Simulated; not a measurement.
From input file to script: ZrRu, space group Pm-3m.

```yaml
crystal:
  lattice:
    - [3.253, 0.0, 0.0]
    - [0.0, 3.253, 0.0]
    - [0.0, 0.0, 3.253]
  atoms:
    - { symbol: Zr, position: [0.5, 0.5, 0.5] }
    - { symbol: Ru, position: [0.0, 0.0, 0.0] }
basis:
  ecutwfc: 272.11386245988
kpoints:
  mp_grid:
    grid: [8, 8, 8]
  band_path:
    path:
      - [0.0, 0.0, 0.0]
      - [0.0, 0.5, 0.0]
      - [0.5, 0.5, 0.0]
      - [0.5, 0.5, 0.5]
    npoints: 1
hamiltonian:
  xc: pbesol
  dispersion: d4
scf:
  max_iter: 80
  n_extra_bands: 8
  occupations:
    method: fermi_dirac
output:
  fatbands: true
```

Typed at the interpreter:
```pycon
>>> from pathlib import Path
>>> import dft as az
>>> import pandas as pd
>>> from pymatgen.core import Lattice, Structure
>>> from pymatgen.io.ase import AseAtomsAdaptor
>>> pmg_structure = Structure(
...     Lattice([(3.253, 0.0, 0.0), (0.0, 3.253, 0.0), (0.0, 0.0, 3.253)]),
...     ["Zr", "Ru"],
...     [
...         (0.5, 0.5, 0.5),
...         (0.0, 0.0, 0.0),
...     ],
... )
>>> xtal = az.Crystal.from_ase(AseAtomsAdaptor.get_atoms(pmg_structure))
>>> points = {"G": (0.0, 0.0, 0.0), "X": (0.0, 0.5, 0.0), "M": (0.5, 0.5, 0.0), "R": (0.5, 0.5, 0.5)}
>>> calc = (
...     xtal.calculation()
...     .kpoints(length=27)
...     .functional("PBEsol", dispersion="d4")
...     .scf(max_iterations=80, extra_bands=8)
...     .occupations(az.OccupationsMethod.FERMI_DIRAC)
...     .basis(10 * az.Ha)
...     .band_structure(list(points.values()), intervals=1)
...     .fat_bands()
... )
>>> outcome = calc.run(threads=1, backend="cpu")
DeckWarning: basis.ecutwfc = 272.11386245988 eV is below the records' recommended 420 eV, and the density's cutoff is lower with it unless basis.ecutrho_ratio is high enough to keep the records' density cutoff: compare with a run at a higher cutoff
>>> r = outcome.report
>>> type(outcome).__name__, type(r).__name__
('RunOutcome', 'dict')
>>> file = Path(outcome.write_results("results")) / "fatbands.tsv"
>>> names = file.read_text().splitlines()[0].lstrip("# ").split("\t")
>>> table = pd.read_csv(file, sep="\t", comment="#", names=names)
>>> near = table[table.e_minus_ef.abs() < 3]
>>> for ik, label in enumerate(points):
...     print(label)
...     for _, row in near[near.ik == ik].iterrows():
...         main = row[names[4:]].astype(float).nlargest(2)
...         print(f"   band {int(row.band):3d} {row.e_minus_ef:7.3f} eV  " + ", ".join(f"{k} {v:.2f}" for k, v in main.items()))
...
G
   band  11  -1.675 eV  ru1_l2_4D 0.83, zr0_l2_4D 0.16
   band  12  -1.675 eV  ru1_l2_4D 0.83, zr0_l2_4D 0.16
   band  13  -1.675 eV  ru1_l2_4D 0.83, zr0_l2_4D 0.16
   band  14   1.725 eV  zr0_l2_4D 0.63, ru1_l2_4D 0.37
   band  15   1.725 eV  zr0_l2_4D 0.63, ru1_l2_4D 0.37
X
   band  11  -1.713 eV  ru1_l2_4D 0.98, zr0_l1_4P 0.01
   band  12  -1.713 eV  ru1_l2_4D 0.98, zr0_l1_4P 0.01
   band  13  -1.141 eV  zr0_l2_4D 0.99, zr0_l0_4S 0.00
   band  14  -0.931 eV  ru1_l2_4D 1.00, zr0_l0_4S 0.00
   band  15   1.049 eV  zr0_l2_4D 0.98, ru1_l1_4P 0.01
   band  16   1.049 eV  zr0_l2_4D 0.98, ru1_l1_4P 0.01
   band  17   1.147 eV  ru1_l2_4D 0.50, ru1_l0_5S 0.48
M
   band  12  -0.039 eV  ru1_l2_4D 1.00, zr0_l0_4S 0.00
   band  13   0.541 eV  ru1_l2_4D 0.61, zr0_l2_4D 0.32
   band  14   1.573 eV  zr0_l1_4P 0.00, ru1_l1_4P 0.00
   band  15   1.573 eV  zr0_l1_4P 0.00, ru1_l1_4P 0.00
   band  16   2.394 eV  zr0_l2_4D 0.70, ru1_l2_4D 0.30
R
   band   8  -2.753 eV  ru1_l2_4D 0.96, zr0_l1_4P 0.03
   band   9  -2.753 eV  ru1_l2_4D 0.96, zr0_l1_4P 0.03
   band  10  -2.753 eV  ru1_l2_4D 0.96, zr0_l1_4P 0.03
   band  11  -1.976 eV  zr0_l2_4D 0.96, ru1_l1_4P 0.02
   band  12  -1.976 eV  zr0_l2_4D 0.96, ru1_l1_4P 0.02
   band  13  -1.976 eV  zr0_l2_4D 0.96, ru1_l1_4P 0.02
   band  14   0.026 eV  ru1_l2_4D 1.00, zr0_l0_4S 0.00
   band  15   0.026 eV  ru1_l2_4D 1.00, zr0_l0_4S 0.00
```

Reading the output:
- These settings explore the input space; cutoff and mesh may be short of convergence.
- The cutoff lies under the one recommended for these potentials.
- The run is spin-unpolarised.
- Dispersion corrections can be off by several per cent in the lattices of metals, and by several GPa in the pressure at a fixed cell.
- The mesh is modest for a metal, so energies can be off by several to tens of meV an atom and pressures by half a GPa or more; differences at equal mesh fare better.
- The starting cell is as deposited in a crystallographic database; the results hold for this polymorph, which needn't be the stable one.
- Levels are Kohn-Sham eigenvalues on this mesh, without spin-orbit coupling.
- Warnings are shown shortened and without file and line.
- Energies are less the Fermi level and bands count from 0. 
- Run time: 2.8 s on 1 thread of Arm Neoverse V1, with other jobs on the host, peak memory 0.41 GiB.

(Lines on the test bed's own set-up are left out of the output.)
